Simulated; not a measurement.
# TaS2 under compression and expansion

```yaml
crystal:
  lattice:
    - [3.31400, 0.00000, 0.00000]
    - [-1.65700, 2.87001, 0.00000]
    - [0.00000, 0.00000, 12.09700]
  atoms:
    - { symbol: Ta, position: [0.00000, 0.00000, 0.25000] }
    - { symbol: Ta, position: [0.00000, 0.00000, 0.75000] }
    - { symbol: S, position: [0.33333, 0.66667, 0.12120] }
    - { symbol: S, position: [0.66667, 0.33333, 0.62120] }
    - { symbol: S, position: [0.33333, 0.66667, 0.37880] }
    - { symbol: S, position: [0.66667, 0.33333, 0.87880] }
```

The cell is COD entry 9007815, as deposited and not checked against the literature; nothing was relaxed.

No spin–orbit coupling, which matters for the heavy atoms here.

Levels of theory: DFT, PBE, all-electron LAPW, scalar-relativistic; DFT, PBE, PAW with the program's default frozen-core files, scalar-relativistic.

For LAPW: a Γ-centred 7×7×2 k mesh, Fermi–Dirac smearing of 0.01 eV, basis error target 0.5 meV/atom, no spin polarisation; the mesh is coarse along some axis. PAW takes a cutoff of 420 eV at this cell. The runs share mesh, smearing and spin set-up. Plane-wave (PAW) pressures include the program's estimate of the Pulay term.

The cell above is scaled evenly, with fractional coordinates and shape held.

Q: Estimate the equilibrium volume and bulk modulus that LAPW (all electrons) gives for this fixed shape.

A: V0 = 19.63 Å³/atom, B0 = 128 GPa, B0′ = 4.2, from a third-order Birch–Murnaghan fit to these pressures:
| V/V(cell) | V (Å³/atom) | P, LAPW (GPa) | P, PAW (GPa) | free energy over the lowest listed, PAW (meV/atom) |
| --- | --- | --- | --- | --- |
| 0.9400 | 18.026 | 13.01 | 13.03 | 60.1 |
| 0.9600 | 18.409 | 9.37 | 9.37 | 33.4 |
| 0.9800 | 18.793 | 6.09 | 6.06 | 15.0 |
| 0.9900 | 18.984 | 4.57 | 4.53 | 8.6 |
| 1.0000 | 19.176 | 3.13 | 3.08 | 4.1 |
| 1.0100 | 19.368 | 1.75 | 1.70 | 1.2 |
| 1.0200 | 19.560 | 0.45 | 0.39 | 0.0 |
| 1.0400 | 19.943 | -1.97 | -2.04 | 2.0 |
| 1.0600 | 20.327 | -4.15 | -4.23 | 9.6 |

PAW's V0 lies -0.05 % from the all-electron value and its B0 0.7 %. With shape and internal coordinates held, B0 is an upper bound to the relaxed modulus.

Time and hardware: 18 timed runs behind this (inputs of 6 atoms) took 1.8 to 42 s of wall time each (median 25 s), on 2 threads of Intel Xeon 6975P-C (Granite Rapids). Launch command: `dft run input.yaml --threads 2 --pin off --max-ram 8192MiB --backend cpu --events-out ev --progress --plain --runs-dir out`. The hosts were shared, and the program was a development build.
